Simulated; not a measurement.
# LaSi$_{2}$Ir$_{2}$: a prediction, then the measurements

Computed with an electronic-structure code, DFT PBE, scalar-relativistic, plane waves, PAW.

Settings: cutoff 420 eV, Γ-centred mesh 10×10×10 on the computed 5-atom cell, Gaussian smearing of 0.10 eV; no spin polarisation.

Relaxed structure:

```cif
data_structure
_symmetry_space_group_name_H-M 'P 1'
_symmetry_Int_Tables_number 1
_cell_length_a 5.9529
_cell_length_b 5.9529
_cell_length_c 5.9529
_cell_angle_alpha 139.285
_cell_angle_beta 139.285
_cell_angle_gamma 58.941
_cell_volume 88.91
loop_
_atom_site_label
_atom_site_type_symbol
_atom_site_fract_x
_atom_site_fract_y
_atom_site_fract_z
_atom_site_occupancy
La1 La 0.00000 0.00000 0.00000 1
Si1 Si 0.37240 0.37240 0.00000 1
Si2 Si 0.62760 0.62760 0.00000 1
Ir1 Ir 0.75000 0.25000 0.50000 1
Ir2 Ir 0.25000 0.75000 0.50000 1
```

- Space group: I4/mmm (No. 139)
- Volume per atom: 120.0 bohr³
- Formation energy from the elements' standard states (uncorrected): -1.034 eV/atom
- Kohn–Sham band gap: none (metal)
- Density of states at the Fermi level: 1.8 states/eV per cell
- Orbital (Löwdin) character within 0.5 eV of the Fermi level: La 5d 32 %, Ir 5d 31 %, Si 3p 20 %, unprojected 5 %
- Bulk modulus: 141 GPa
- Its pressure derivative: 6.0
- Bader charge by site (e): La (1 in the cell) 1.49, Si (2 in the cell) 0.54, Ir (2 in the cell) -1.29

Spin-orbit coupling is left out, which matters for the bands of heavy elements.

**Against measurements.**

A measured lattice constant a of LaSi2Ir2 is 4.1111 Å (300 K; powder; “Superconductivity in the YIr2Si2 and LaIr2Si2 Polymorphs”, 2012, arxiv:1205.6667); the calculated 4.142 Å exceeds it by 0.7 %. Measured lattice constant c of LaSi2Ir2: 10.3001 Å (300 K; powder; “Superconductivity in the YIr2Si2 and LaIr2Si2 Polymorphs”, 2012, arxiv:1205.6667). This calculation gives 10.365 Å (+0.6 %). The calculation is for 0 K without zero-point motion.

The cell was reached from a generator's guess, though it ends in a space group that the part of the Crystallography Open Database at hand lists for this formula. Löwdin shares on free-atom orbitals overweight diffuse shells.

Wall-clock times with 5 atoms in the input, where recorded: PBE cell relaxation (2 runs), 99 s to 3.5 min each; PBE single point, 3.3 min. They ran on one thread of Intel Xeon at 2.5 GHz (Skylake/Cascade Lake). Launch command: `dft run input.yaml --threads 1 --pin off --max-ram 2560MiB --backend cpu --events-out ev --progress --plain --runs-dir out`. The times give a sense of scale, and aren't a controlled comparison. The hosts were shared, and the program was a development build.
